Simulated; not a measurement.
# Could FePt₃ exist in this structure?

Plane-wave DFT with scalar-relativistic PAW potentials. The crystal relaxes under PBE to Pm-3m with a = 3.912 Å, 14.97 Å³/atom. Collinear spin; the largest site moment is 3.32 μB.

```xyz
4
Lattice="3.9121 0.0000 0.0000 0.0000 3.9121 0.0000 0.0000 0.0000 3.9121" Properties=species:S:1:pos:R:3 pbc="T T T"
Fe    0.0000    0.0000    0.0000
Pt    0.0000    1.9560    1.9560
Pt    1.9560    0.0000    1.9560
Pt    1.9560    1.9560    0.0000
```

Problem. Test it against the elements, against displacements at the zone centre and against strain.

Solution.
- Energy over the elements: -0.194 eV/atom (PBE, standard states in the same functional, gases uncorrected)
- Optical modes at Γ: all 9 real, 103 to 181 cm⁻¹ (PBE, no gap at this level, so no LO-TO term)
- Least eigenvalue of the elastic tensor: 105 GPa (PBE, smearing 0.20 eV on a cell relaxed with it; where the run has no gap this value hangs on mesh and smearing)

It passes all three tests. So it is a local minimum against everything tried and bound against the elements. Modes at other wave vectors, other structures and decomposition into other compounds weren't tested here.

Spin-orbit coupling is left out, which matters for the bands of heavy elements. Only parallel moments were tried here.

Timing: 5 timed runs behind this needed 4.2 s to 12 min of wall time each (median 2.1 min), on 1 to 2 threads of Arm Neoverse N1 or Intel Xeon Platinum 8259CL (Skylake/Cascade Lake), where recorded. Some hosts were shared with other jobs. The program was a development build.
